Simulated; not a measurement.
**LaMgNi4 (F-43m): equation of state**

The task here is to estimate one member of a computed series from the others.

Method: DFT PBE, scalar-relativistic, plane waves, PAW.

3 further runs of the same task are left out: 3 that didn't finish. Runs told in other sessions of the task aren't counted.

### The structure to begin with

The structure is cubic, space group F-43m (No. 216). Conventional cell: a = 7.146 Å, b = 7.146 Å, c = 7.146 Å, α = 90.00°, β = 90.00°, γ = 90.00°. Around La (site symmetry -43m) lie 12 Ni at 2.97 Å and 4 Mg at 3.09 Å. Around Mg (site symmetry -43m) lie 12 Ni at 2.96 Å and 4 La at 3.09 Å. Ni (site symmetry 3m) is surrounded by 6 Ni at 2.49 to 2.56 Å and 3 Mg at 2.96 Å and 3 La at 2.97 Å.

Structure file:

```
La Mg Ni
1.0
     0.00000    3.57296    3.57296
     3.57296    0.00000    3.57296
     3.57296    3.57296    0.00000
La Mg Ni
1 1 4
Direct
  0.00000 0.00000 0.00000
  0.75000 0.75000 0.75000
  0.37673 0.86980 0.37673
  0.37673 0.37673 0.37673
  0.37673 0.37673 0.86980
  0.86980 0.37673 0.37673
```

This cell comes from an earlier session at PBE: 15.204 Å³/atom at 0.00 GPa, on a 8×8×8 mesh.

Volume factors to run: 0.980, 1.020, 0.960, 1.040, 1.070, 1.100, 0.945.

Set-up of the first run:

Contents of input.yaml:

```yaml
crystal:
  lattice:
    - [0.0, 3.5489839295, 3.5489839295]
    - [3.5489839295, 0.0, 3.5489839295]
    - [3.5489839295, 3.5489839295, 0.0]
  atoms:
    - { symbol: La, position: [0.0, 0.0, 0.0] }
    - { symbol: Mg, position: [0.75, 0.75, 0.75] }
    - { symbol: Ni, position: [0.3767317196, 0.8698048412, 0.3767317196], spin: 0.13 }
    - { symbol: Ni, position: [0.3767317196, 0.3767317196, 0.3767317196], spin: 0.13 }
    - { symbol: Ni, position: [0.3767317196, 0.3767317196, 0.8698048412], spin: 0.13 }
    - { symbol: Ni, position: [0.8698048412, 0.3767317196, 0.3767317196], spin: 0.13 }
basis:
  ecutwfc: 420
  ecutrho_ratio: 4
kpoints:
  mp_grid: { grid: [8, 8, 8] }
hamiltonian:
  xc: pbe
scf:
  occupations: { method: gaussian, width: 0.05 }
output:
  forces: true
  stress: true
  eigenvalues: true
  populations: true
magnetization:
  spin_polarized: true
relax:
  f_tol: 0.01
  max_steps: 40
```

On the command line:

```
dft run input.yaml --threads 4 --pin off --max-ram 7168MiB --backend cpu --events-out ev --progress --plain --runs-dir out
```

Steps of the session up to this table: At 0.980 of the relaxed volume; At 1.020 of the relaxed volume; Volume × 0.960; Scaling the volume by 1.040; At 1.070 of the relaxed volume; Volume × 1.100; Scaling the volume by 0.945.

One table of the session follows, with a row left open; its other results are not shown here.

It belongs to the step «The fit». 

| volume (Å³/atom) | energy (meV/atom) | pressure (GPa) | moment of atom 3 (μB) |
| --- | --- | --- | --- |
| 14.368 | 17.39 | 6.99 | 0.11 |
| 14.596 | 8.95 | 4.87 | 0.12 |
| 14.900 | 2.17 | 2.31 | 0.12 |
| 15.204 | 0.00 | 0.00 | 0.12 |
| 15.508 | 1.99 | -2.07 | 0.12 |
| 15.812 | 7.68 | -3.92 | 0.13 |
| 16.269 | ? | ? | ? |
| 16.725 | 43.46 | -8.41 | 0.15 |

Estimate the missing values for volume (Å³/atom) = 16.269.

Worked estimate for «energy (meV/atom)». A straight line through the neighbours (15.812, 7.68) and (16.725, 43.46) gives 7.68 + (43.46 − 7.68) × (16.269 − 15.812) / (16.725 − 15.812) = 25.59; a parabola fitted to 3 rows on both sides gives 22.08.

As computed: energy (meV/atom): 22.40; pressure (GPa): -6.36; moment of atom 3 (μB): 0.14. In «energy (meV/atom)» the line misses by +3.19 and the parabola by -0.32.

Limits of these values: Warnings in the runs' records: stress scf threshold loose, stability check not made.

Cost: 8 of the runs behind this (inputs of 6 atoms) took 35 s to 2.1 min of wall time each (median 50 s), on 4 threads of Arm Neoverse N1. The hosts were shared with other jobs. The program was a development build.
